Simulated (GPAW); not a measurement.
The system is ZnS.

```
Zn S
1.0
     0.00000    2.70200    2.70200
     2.70200    0.00000    2.70200
     2.70200    2.70200    0.00000
Zn S
1 1
Direct
  0.75000 0.75000 0.75000
  0.00000 0.00000 0.00000
```

- Program: GPAW 26.7.0
- Task: relaxation of cell and atoms
- Functional: PBEsol
- Dispersion: D3(BJ)+ATM
- Potentials or basis: PAW data sets generated in the run's folder for this functional
- Cutoff: 600 eV
- Basis: pw
- k mesh: 9 × 9 × 9
- Occupations: fermi-dirac, width 0.05 eV
- Spin: no spin polarisation

At the start: pressure -3.7 GPa; volume 19.73 Å³/atom.

Q: Where does the relaxation end?

A: Over 4 steps the energy falls by 11.3 meV/atom and the volume is 18.77 Å³/atom (-4.8 %); space group F-43m (No. 216, to 0.05 Å).

The path:
| step | energy change (eV) | largest force (eV/Å) | pressure (GPa) | volume (Å³) |
| --- | --- | --- | --- | --- |
| 1 | 0.0000 | 0.0000 | -3.74 | 39.45 |
| 2 | -0.0081 | 0.0000 | -3.06 | 39.07 |
| 3 | -0.0225 | 0.0000 | 0.21 | 37.45 |
| 4 | -0.0226 | 0.0000 | -0.01 | 37.55 |

Final structure:
```
Zn S
1.0
     0.00000    2.65776    2.65776
     2.65776    0.00000    2.65776
     2.65776    2.65776    0.00000
Zn S
1 1
Cartesian
  3.9866 3.9866 3.9866
  0.0000 0.0000 0.0000
```

Caveat: the real-space grid changes only in steps as the cell moves.

Timing: the GPAW run behind this (2 atoms in its input) took 95 s of wall time on one thread of Intel Xeon Platinum 8375C (Ice Lake). The host was shared with other jobs.
